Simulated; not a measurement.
Space group R3c:H (No. 161). a = 5.342 Å, b = 5.342 Å, c = 14.210 Å, α = 90.00°, β = 90.00°, γ = 120.00°
```json
{"atom": "Zn", "site": "6a", "symmetry": "3.", "x": "0.6667", "y": "0.3333", "z": "0.0499"}
{"atom": "Sn", "site": "6a", "symmetry": "3.", "x": "0.6667", "y": "0.3333", "z": "0.3315"}
{"atom": "O", "site": "18b", "symmetry": "1", "x": "0.2978", "y": "0.9889", "z": "0.0956"}
```

Equation of state of this ZnSnO3 structure (not necessarily the ground state), with shape and atoms relaxed at each volume where symmetry leaves them free. All numbers below come from an electronic-structure code, DFT PBE, scalar-relativistic, plane waves, PAW.

Cutoff 420 eV; k points 6×6×6 on the computed 10-atom cell (Γ-centred); Gaussian smearing, width 0.02 eV; no spin polarisation.

| V (Å³/atom) | E − E(largest V) (meV/atom) | P (GPa) | gap on mesh (eV) |
| --- | --- | --- | --- |
| 10.302 | 57.88 | 27.39 | 1.87 |
| 10.654 | 7.42 | 18.87 | 1.68 |
| 11.005 | -25.69 | 11.56 | 1.49 |
| 11.356 | -43.94 | 5.30 | 1.29 |
| 11.707 | -49.57 | -0.03 | 1.10 |
| 12.058 | -44.42 | -4.53 | 0.91 |
| 12.410 | -30.24 | -8.31 | 0.73 |
| 12.878 | 0.00 | -12.06 | 0.49 |

Problem. Fit a third-order Birch–Murnaghan equation to E(V).

Solution. V0 = 11.71 Å³/atom, B0 = 161 GPa, B0' = 4.5.

Wall time of the runs with 10 atoms in the input, where recorded: PBE fixed-volume relaxation (7 runs), 47 to 69 s each on 2 threads of Intel Xeon Platinum 8375C (Ice Lake); PBE cell relaxation, 3 min on 2 threads of Arm Neoverse N1. The times give a sense of scale, and aren't a controlled comparison. The hosts were shared with other jobs. The program was a development build.
